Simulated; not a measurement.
Two states of NaGdS₂

```xyz
8
Lattice="0.0000 2.3024 13.1943 3.9878 0.0000 0.0000 0.0000 -2.3024 6.5972" Properties=species:S:1:pos:R:3 pbc="T T T"
Na    0.0000    0.0000    0.0000
Na    1.9939    1.1512    6.5972
Gd    1.9939   -1.1512    3.2986
Gd    0.0000    0.0000    9.8958
S     0.0000    0.0000    4.8434
S     1.9939    1.1512   11.4405
S     1.9939   -1.1512    8.3510
S     0.0000    0.0000   14.9481
```

Level: PBE; 420 eV; 3×5×5 Γ-centred mesh; fermi-dirac occupations (width 0.0627 eV); the program, fixed geometry.

State A: Gd3 down, Gd4 down (collinear spin). State B: Gd3 up, Gd4 down (collinear spin).

Problem. Compare the two self-consistent states.

Solution. State B is lower by 1.2 meV an atom at zero smearing.

```json
{"state": "A", "free energy (meV/atom)": "1.2", "largest moment in a small sphere (μB)": "6.89", "net moment (μB/cell)": "14.00", "gap on mesh (eV)": "1.75", "pressure (GPa)": "1.4", "largest force (eV/Å)": "0.14"}
{"state": "B", "free energy (meV/atom)": "0.0", "largest moment in a small sphere (μB)": "6.89", "net moment (μB/cell)": "0.00", "gap on mesh (eV)": "1.96", "pressure (GPa)": "1.4", "largest force (eV/Å)": "0.15"}
```

Origin: a database entry at a rescaled volume. Caveats: f shells without a U or exact exchange are poorly placed; an odd or shifted mesh can miss the band edges, so this level's true gap may be smaller.

Of two timed runs behind this (inputs of 8 atoms), the shorter needed 95 s of wall time and the longer 2.8 min, on one thread (processor not recorded). The program was a development build.
